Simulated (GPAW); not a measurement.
A run of GPAW 26.7.0:

run.py

```python
from ase import Atoms
from ase.eos import EquationOfState
from ase.io import Trajectory
from ase.units import GPa
from gpaw import GPAW, PW

atoms = Atoms(['Pb', 'Zr', 'O', 'O', 'O'],
              cell=[[4.208933, 0.0, 0.0],
                    [0.0, 4.208933, 0.0],
                    [0.0, 0.0, 4.208933]],
              scaled_positions=[[0.5, 0.5, 0.5],
                                [0.0, 0.0, 0.0],
                                [0.0, 0.5, 0.0],
                                [0.0, 0.0, 0.5],
                                [0.5, 0.0, 0.0]],
              pbc=True)

traj = Trajectory('eos.traj', 'w')
volumes, energies = [], []
for x in [0.94, 0.96, 0.98, 1.0, 1.02, 1.04, 1.06]:
    a = atoms.copy()
    a.set_cell(atoms.cell * x**(1 / 3), scale_atoms=True)
    calc = GPAW(mode=PW(800),
                xc='LDA',
                kpts={'size': (6, 6, 6), 'gamma': True},
                occupations={'name': 'fermi-dirac', 'width': 0.05},
                nbands=38,
                convergence={'density': 1e-05, 'energy': 1e-05},
                maxiter=150,
                txt=f'eos-{x:.2f}.txt')
    a.calc = calc
    energies.append(a.get_potential_energy(force_consistent=True))
    volumes.append(a.get_volume())
    p = -a.get_stress()[:3].mean() / GPa
    calc.write(f'eos-{x:.2f}.gpw')
    traj.write(a)
    print(f'{x:.2f} {volumes[-1]:10.4f} A^3 {energies[-1]:14.6f} eV {p:9.3f} GPa', flush=True)

v0, e0, B = EquationOfState(volumes, energies, eos='birchmurnaghan').fit()
print(f'V0 = {v0:.4f} A^3, E0 = {e0:.6f} eV, B0 = {B / GPa:.2f} GPa')
```

Potentials or basis: the program's PAW data sets (release 1.2.1) made for this functional, pw.

The run is started by

```sh
$ OMP_NUM_THREADS=1 python run.py
```

Hardware: 1 thread of AMD EPYC 7R43 64-Core Processor (Zen 3), with other jobs on the host.

Q: Estimate the wall time of this run.

A: Wall time 8.4 min on 1 thread of AMD EPYC 7R43 64-Core Processor (Zen 3), on a shared host, peak memory 0.41 GiB. Counts: scf iterations 72, plane waves 3695, bands 38, k points 20.
